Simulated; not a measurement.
**Compressing YCuO2: a fit and a missing row**

YCuO2, R-3m, a = 3.555 Å, c = 17.124 Å. The structure is a Materials Project entry; whether it is the stable form wasn't checked. The program: PBE, PAW, 420 eV, Γ-centred 9×9×9 mesh on 4 atoms, Gaussian smearing 0.02 eV; no spin polarisation. Shape and atoms are relaxed at each volume; pressure is positive in compression.

```tsv
V (Å³/atom)	P (GPa)
13.746	?
14.215	12.99
14.683	7.99
15.152	3.70
15.620	0.01
16.089	-3.17
16.558	-5.87
17.182	-8.88
```

Task: Take V0 = 15.620 Å³/atom, count pressures from its P0 = 0.01 GPa, fit the third-order Birch–Murnaghan form to the other rows, and predict the missing pressure.

Result: With the Eulerian strain f = ½[(V0/V)^(2/3) − 1] and y = (P − P0)/[3f(1 + 2f)^(5/2)], the form is the line y = B0 + 1.5 B0 (B0′ − 4) f. Rows (f, y): 0.03243, 114.0; 0.02105, 114.0; 0.01024, 114.2; -0.00976, 114.1; -0.01907, 113.3; -0.03078, 112.8. Means f = 0.0006850, y = 113.73; Σ(Δf)² = 0.003003, ΣΔfΔy = 0.05245; the slope is their ratio. y = 113.7 + 17.47 f GPa, so B0 = 113.7 GPa and B0′ = 4 + 2 × (17.47)/(3 × 113.7) = 4.10. At V = 13.746, f = 0.04447, y = 114.48 and P = 18.91 GPa. The run gave 18.81 GPa, so the fit is 0.10 GPa too high, a small miss on the scale of the series.

Wall-clock times with 4 atoms in the input, where recorded: PBE fixed-volume relaxation (7 runs), 35 to 45 s each; PBE cell relaxation, 66 s. They ran on one thread (processor not recorded). Each time covers all that its run computed. The program was a development build.
